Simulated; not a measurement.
Runs of the program on In2SbAs. It takes space group R3m (No. 160, trigonal). Conventional cell: a = 4.540 Å, b = 4.540 Å, c = 22.204 Å, α = 90.00°, β = 90.00°, γ = 120.00°. Sb (site symmetry 3m) is surrounded by 4 In at 2.82 to 2.88 Å. In (site symmetry 3m) has 3 As at 2.74 Å and 1 Sb at 2.88 Å as nearest neighbours. In (site symmetry 3m) is surrounded by 1 As at 2.67 Å and 3 Sb at 2.82 Å. As (site symmetry 3m) has 4 In at 2.67 to 2.74 Å as nearest neighbours. The cell comes from a database or a generator and needn't be the stable form of this composition.

```tsv
task	level	k mesh	cutoff (eV)	atoms under strain	points for each segment of the path	gap on the mesh (eV)	pressure (GPa)	largest force (eV/Å)
elastic constants	PBEsol	6 × 6 × 6	420	relaxed	-	none	-2.2	-
band structure	LDA	7 × 7 × 7	420	-	14	none	-3.5	0.04
density of states	PBEsol	6 × 6 × 6	420	-	-	none	-2.2	(a)
band structure	r2SCAN	7 × 7 × 7	500	-	14	none	-1.7	0.04
```

Alike in all rows: potentials or basis built-in PAW; no spin polarisation; cell as given; smearing fermi-dirac 0.05 eV.

Problem. Estimate the missing entries.

Solution. (a) 0.02.

Caveats: the PAW data sets come from PBE, with cores solved anew for the run's functional, which leaves a small shift of forces and pressure; spin-orbit coupling is left out, which moves the levels of the heavy elements (some runs); elastic constants of metals need much finer meshes, so these are rough (some runs); the density of states is complete only up to the lowest level of the last band computed (some runs).

A k mesh can miss the band edges, and the runs leave out spin-orbit coupling on As, In, Sb.

A gap of «none» marks a metal or a gap under the smearing width.

Time and hardware: 4 timed runs behind this (inputs of 4 atoms) took 16 s to 6.2 min of wall time each, on 2 threads of Arm Neoverse V2 or Intel Xeon Platinum 8375C (Ice Lake). For example: LDA band structure, 44 s; r2SCAN band structure, 46 s; PBEsol elastic-constant run, 6.2 min. The times give a sense of scale, and aren't a controlled comparison. The hosts were shared, so the times are rough. The program was a development build.
